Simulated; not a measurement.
Cell and atoms are relaxed with the symmetry kept. Start:

```cif
data_structure
_symmetry_space_group_name_H-M 'I4/mmm'
_symmetry_Int_Tables_number 139
_cell_length_a 3.6752
_cell_length_b 3.6752
_cell_length_c 6.8173
_cell_angle_alpha 90.000
_cell_angle_beta 90.000
_cell_angle_gamma 90.000
_cell_volume 92.08
loop_
_atom_site_label
_atom_site_type_symbol
_atom_site_symmetry_multiplicity
_atom_site_Wyckoff_symbol
_atom_site_fract_x
_atom_site_fract_y
_atom_site_fract_z
_atom_site_occupancy
Ga1 Ga 2 a 0.00000 0.00000 0.00000 1
Ni1 Ni 4 d 0.00000 0.50000 0.25000 1
Ni2 Ni 2 b 0.50000 0.50000 0.00000 1
```

Level of theory: DFT PBE+D3(BJ), scalar-relativistic, plane waves, PAW.

Settings: cutoff 420 eV, Γ-centred mesh 16×16×16 on the computed 4-atom cell, Gaussian smearing of 0.10 eV; no spin polarisation.

**Question.** What does it relax to?

**Answer.** The volume decreases by 0.40 Å³/atom to 11.11 Å³/atom, and the energy falls by 8.4 meV/atom. Final structure:
```
Ga Ni
1.0
    -1.81464    1.81464    3.37287
     1.81464   -1.81464    3.37287
     1.81464    1.81464   -3.37287
Ga Ni
1 3
Cartesian
  0.0000 0.0000 0.0000
  0.0000 1.8146 1.6864
  1.8146 0.0000 1.6864
  0.0000 0.0000 3.3729
```

Spin polarisation was left out, and a magnetic state may lie lower.

Cost: 1 run of about 3.6 core-minutes, on Arm Neoverse V1 (shared hosts).